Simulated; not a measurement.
# A run on NaVAsO5

```yaml
crystal:
  lattice:
    - [6.807046, 0.0, 0.0]
    - [0.0, 8.879776, 0.0]
    - [-3.004395, 0.0, 6.559072]
  atoms:
    - { symbol: Na, position: [0.24241, 0.577531, 0.233251] }
    - { symbol: Na, position: [0.75759, 0.077531, 0.266749] }
    - { symbol: Na, position: [0.75759, 0.422469, 0.766749] }
    - { symbol: Na, position: [0.24241, 0.922469, 0.733251] }
    - { symbol: V, position: [0.744294, 0.74165, 0.51717], spin: 1.0 }
    - { symbol: V, position: [0.255706, 0.24165, 0.98283], spin: 1.0 }
    - { symbol: V, position: [0.255706, 0.25835, 0.48283], spin: 1.0 }
    - { symbol: V, position: [0.744294, 0.75835, 0.01717], spin: 1.0 }
    - { symbol: As, position: [0.248964, 0.565857, 0.747731] }
    - { symbol: As, position: [0.751036, 0.065857, 0.752269] }
    - { symbol: As, position: [0.751036, 0.434143, 0.252269] }
    - { symbol: As, position: [0.248964, 0.934143, 0.247731] }
    - { symbol: O, position: [0.432176, 0.693123, 0.906452] }
    - { symbol: O, position: [0.567824, 0.193123, 0.593548] }
    - { symbol: O, position: [0.567824, 0.306877, 0.093548] }
    - { symbol: O, position: [0.432176, 0.806877, 0.406452] }
    - { symbol: O, position: [0.635517, 0.541245, 0.380328] }
    - { symbol: O, position: [0.364483, 0.041245, 0.119672] }
    - { symbol: O, position: [0.364483, 0.458755, 0.619672] }
    - { symbol: O, position: [0.635517, 0.958755, 0.880328] }
    - { symbol: O, position: [0.75176, 0.690837, 0.750785] }
    - { symbol: O, position: [0.24824, 0.190837, 0.749215] }
    - { symbol: O, position: [0.24824, 0.309163, 0.249215] }
    - { symbol: O, position: [0.75176, 0.809163, 0.250785] }
    - { symbol: O, position: [0.847863, 0.957184, 0.609378] }
    - { symbol: O, position: [0.152137, 0.457184, 0.890622] }
    - { symbol: O, position: [0.152137, 0.042816, 0.390622] }
    - { symbol: O, position: [0.847863, 0.542816, 0.109378] }
    - { symbol: O, position: [0.052371, 0.82031, 0.077157] }
    - { symbol: O, position: [0.947629, 0.32031, 0.422843] }
    - { symbol: O, position: [0.947629, 0.17969, 0.922843] }
    - { symbol: O, position: [0.052371, 0.67969, 0.577157] }
magnetization:
  spin_polarized: true
kpoints:
  mp_grid: { grid: [6, 4, 5] }
scf:
  occupations: { method: fermi_dirac, width: 0.05 }
hamiltonian:
  xc: pbe
  pseudopotentials: { kind: nc, accuracy: standard }
  dispersion: d4
output:
  forces: true
  stress: true
  populations: true
  efg:
    quadrupole_moments_barn: { Na: 0.104, V: -0.052, As: 0.311, O: -0.02558 }
    contact_densities: true
```

```sh
dft run input.yaml --threads 4 --pin off --max-ram 8192MiB --backend cpu --events-out ev --progress --plain --runs-dir out
```

Task: What happens when this input is run?

Result: The program refused the input. The program says:

```
Error: output.efg without hamiltonian.pseudopotentials.kind: paw|paw_fr|all_electron or hamiltonian.pseudopotentials.kind: all_electron — the all-electron EFG reconstruction needs the PAW one-centre densities; drop the efg request, or set kind: paw (paw_fr under spin-orbit coupling) (under a functional that reads the kinetic-energy density, kind: paw is refused in some combinations and carries risks of its own in the rest: see hamiltonian.xc for the refusals and hamiltonian.pseudopotentials.kind for the risks, both in the input reference; kind: paw is refused beside gw.static_remainder)
```

Against a sound input the change was `hamiltonian.pseudopotentials`: {kind: paw} → {kind: nc, accuracy: standard}; `hamiltonian.dispersion`: not typed → d4. The message points to `hamiltonian.pseudopotentials`.

With the sound settings the run converges and gives V_zz (10²¹ V/m²) Na 1.06 (η 0.28), V -1.93 (η 0.30), As -1.25 (η 0.33), O13 13.74 (η 0.18), O17 13.20 (η 0.27), O21 0.92 (η 0.80), among others; a site carries the number of its first atom in the input. The largest force is 1.0 eV/Å, so the atoms aren't at the calculated equilibrium and relaxing them would move these values. With no gap above 0.1 eV, as in a metal, the gradients converge slowly in k; expect changes of a tenth or more on a denser mesh. Semilocal functionals can leave a metal where correlation in the d or f shell opens a gap in the real compound, and that would change the values at and beside V. All moments are parallel here, as the start or the cell imposes; many such compounds order antiparallel, where fields and spin densities carried over to other atoms largely cancel. The magnetic order is the one that the run reached from its start moments, not necessarily the measured one (the real compound may not order at all).
